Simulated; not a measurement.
**A series in space group Fm-3m**

All 4 crystals share space group Fm-3m (No. 225) and the same kinds of sites, 2 atoms in the primitive cell. They are database entries and needn't be the stable phases. The set is a selection: crystals with unstable modes on a coarse mesh or in a metal were left out. Cells are relaxed by PAW under the functional.

Quantity: harmonic phonons by finite displacements (no LO-TO term; negative means unstable), on a 2×2×2 q mesh. Level: PBEsol, all-electron LAPW, scalar-relativistic.

| crystal | cell (conventional) | k mesh | smearing (eV) |
| --- | --- | --- | --- |
| LuBi | a = 6.131 Å | 10×10×10 | 0.05 |
| LiBr | a = 5.412 Å | 6×6×6 | none |
| RbBr | a = 6.850 Å | 6×6×6 | none |
| AgBr | a = 5.675 Å | 8×8×8 | none |

Question: Rank them by lowest at L, lowest first.
A. AgBr
B. LuBi
C. RbBr
D. LiBr

Answer: A (36.1 cm⁻¹), C (61.7 cm⁻¹), D (70.5 cm⁻¹), B (82.5 cm⁻¹).

All values:

```csv
crystal,highest mode (cm⁻¹),lowest at L (cm⁻¹),lowest at X (cm⁻¹),highest at Γ (cm⁻¹)
LuBi,129,82.5,37.1,122
LiBr,362,70.5,75.8,178
RbBr,92.1,61.7,31.6,84.8
AgBr,134,36.1,29.7,86.6
```

Known limits: responses of metals move with mesh and smearing (LuBi); no spin-orbit coupling on heavy atoms (LuBi).

Timing: 4 of the runs behind this (PBEsol phonon) took 35 s to 37 min of wall time each, on one thread of various Arm Neoverse and Intel Xeon processors. Launch command: `dft run input.yaml --threads 1 --pin off --max-ram 3072MiB --backend cpu --events-out ev --progress --plain --runs-dir out`. The hosts were shared, and the program was a development build.
